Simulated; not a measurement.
Two states of VPbO3

```
Pb V O
1.0
     3.77117    0.00000    0.00000
     0.00000    7.54234    0.00000
     0.00000    0.00000    4.63655
Pb V O
2 2 6
Direct
  0.00000 0.00000 0.00000
  0.00000 0.50000 0.00000
  0.50000 0.25000 0.56680
  0.50000 0.75000 0.56680
  0.50000 0.25000 0.21020
  0.50000 0.75000 0.21020
  0.50000 0.00000 0.68890
  0.50000 0.50000 0.68890
  0.00000 0.25000 0.68890
  0.00000 0.75000 0.68890
```

Level: r2SCAN, with U_eff = 2.74 eV on V d (all-electron-ortho-atomic projectors); 500 eV; 5×3×4 (shifted by 0, 0, 0.5 steps) mesh; fermi-dirac occupations (width 0.1 eV); the program, fixed geometry.

State A: V3 up, V4 up (collinear spin). State B: V3 down, V4 up (collinear spin).

Compare the two self-consistent states.

State B is lower by 1.4 meV an atom at zero smearing.

```
state  free energy (meV/atom)  largest moment in a small sphere (μB)  net moment (μB/cell)  gap on mesh (eV)  pressure (GPa)  largest force (eV/Å)
    A                     1.4                                   0.75                  2.00              1.86             4.4                  0.43
    B                     0.0                                   0.74                  0.00              2.16             4.3                  0.43
```

Origin: a database entry at a rescaled volume. Caveats: no spin-orbit coupling, which can shift this gap by tenths of an eV; the mesh misses a band edge that the path finds; an odd or shifted mesh can miss the band edges, so this level's true gap may be smaller.

Run times: of two timed runs behind this (inputs of 10 atoms), the shorter needed 68 s of wall time and the longer 2.1 min, on 2 threads (processor not recorded). The program was a development build.
